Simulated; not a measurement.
## LiPt: strain and displacement

```
Li Pt
1.0
     2.72800    0.00000    0.00000
    -1.36400    2.36252    0.00000
     0.00000    0.00000    4.22600
Li Pt
1 1
Direct
  0.00000 0.00000 0.50000
  0.66667 0.33333 0.00000
```

Atoms are numbered in the order listed.

The cell is COD entry 1523302, as deposited and not checked against the literature; nothing was relaxed.

Spin polarisation is left out, and whether a magnetic state lies lower isn't shown here.

Spin–orbit coupling is left out, though it moves levels of the heavy atoms by tenths of an eV or more.

These are results of DFT, PBEsol, all-electron PAW with datasets made for the crystal, scalar-relativistic, not measurements.

Numerical set-up: a Γ-centred 17×17×10 k mesh, Fermi–Dirac smearing of 0.03 eV, cutoff 260 eV (chosen by the program for this cell), no spin polarisation.

The unchanged cell is at -1.63 GPa.

In a metal, stresses and small energies carry noise from the k mesh.

x, y and z are the Cartesian axes of the cell as listed; fractional coordinates follow a strain, and an engineering shear is twice the off-diagonal strain component.

Q: With this change (equal xy, yz and zx engineering shear strains of -2 %), what becomes of the energy and stress and forces?

A: Energy change +3 meV/atom; stress change (xx, yy, zz, yz, xz, xy) 0.04, 0.20, 0.11, 0.53, 0.53, 2.01 GPa, compression positive; change of the force on Pt2 (0.029, -0.001, 0.004) eV/Å.

Q: With this change (equal xy, yz and zx engineering shear strains of -1 %), what becomes of the energy and stress and forces?

A: Energy change under 1 meV/atom; stress change (xx, yy, zz, yz, xz, xy) 0.01, 0.05, 0.03, 0.27, 0.27, 1.01 GPa, compression positive; change of the force on Li1 (-0.013, 0.000, -0.001) eV/Å.

Q: With this change (equal xy, yz and zx engineering shear strains of +1 %), what becomes of the energy and stress and forces?

A: Energy change under 1 meV/atom; stress change (xx, yy, zz, yz, xz, xy) 0.01, 0.05, 0.03, -0.28, -0.28, -1.01 GPa, compression positive; change of the force on Li1 (0.011, 0.000, -0.001) eV/Å.

With equal xy, yz and zx engineering shear strains of +2 %: energy change +3 meV/atom; stress change (xx, yy, zz, yz, xz, xy) 0.04, 0.20, 0.10, -0.57, -0.57, -2.03 GPa, compression positive; change of the force on Li1 (0.021, 0.001, -0.003) eV/Å.

Timing: 5 timed runs behind this (inputs of 2 atoms) took 43 s to 2.7 min of wall time each (median 2.7 min), on one thread of Arm Neoverse V1 or Intel Xeon 6975P-C (Granite Rapids). Launch command: `dft run input.yaml --threads 1 --pin off --max-ram 3072MiB --backend cpu --events-out ev --progress --plain --runs-dir out`. The hosts were shared, and the program was a development build.
